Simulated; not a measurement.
## As: the effect of functional

As:

```
As
1.0
     1.82500   -5.50000    0.00000
     1.82500    5.50000    0.00000
     0.00000    0.00000    4.47000
As
4
Direct
  0.39000 0.61000 0.56000
  0.89000 0.11000 0.94000
  0.61000 0.39000 0.44000
  0.11000 0.89000 0.06000
```

This isn't the form of As at room conditions, which is rhombohedral.

Alike in all runs:

- Program: an electronic-structure code
- Task: band structure
- Potentials or basis: all-electron LAPW, scalar-relativistic
- Cutoff: 275 eV (chosen from the basis error)
- Basis error allowed: 0.002 eV/atom
- k mesh: 8 × 8 × 6
- Occupations: fermi-dirac, width 0.05 eV
- Spin: no spin polarisation

| functional | pressure (GPa) | largest force (eV/Å) |
| --- | --- | --- |
| LDA | -1.9 | 0.19 |
| PBEsol | -0.3 | 0.11 |
| r2SCAN | ? | ? |

Question: What does the run with functional r2SCAN give?

Answer: Pressure 1.4 GPa; largest force 0.38 eV/Å.

Runs at the PBE level aren't shown here.

Wall-clock times with 4 atoms in the input: r2SCAN band structure, 1.8 min; PBEsol band structure, 1.8 min; LDA band structure, 1.8 min. They ran on 2 threads of Arm Neoverse N1. This isn't a like-for-like benchmark. The hosts were shared, and the program was a development build.
